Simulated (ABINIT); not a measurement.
Runs of ABINIT 10.8.3 (patched build) on CaS (Oldhamite). Symmetry: Fm-3m, No. 225, cubic system. Conventional cell: a = 5.686 Å, b = 5.686 Å, c = 5.686 Å, α = 90.00°, β = 90.00°, γ = 90.00°. Ca (site symmetry m-3m) is surrounded by 6 S at 2.84 Å. S (site symmetry m-3m) has 6 Ca at 2.84 Å as nearest neighbours. 

```csv
level,most SCF steps,gap on the mesh (eV),pressure (GPa)
PBE,-,2.34,0.6
PBE0,60,(a),0.1
HSE06,60,3.38,(c)
PBEsol,-,(b),-1.7
```

Alike in all rows: task single point; potentials or basis SPMS NC PBE v1.0; no spin polarisation; cell as given; k mesh 6 × 6 × 6; cutoff (eV) 490; smearing fixed.

**Question.** Estimate the missing entries.

**Answer.** (a) 4.08; (b) 2.22; (c) 0.2.

Caveats: the potentials were made for another functional, which shifts forces and pressure (some runs); Libxc's HSE differs a little from that of other programs (some runs).

A k mesh can miss the band edges.

Time and hardware: 4 timed runs behind this (inputs of 2 atoms) took 1.4 s to 18 min of wall time each, on 8 MPI ranks of Arm Neoverse V1. The hosts were shared, so the times are rough.
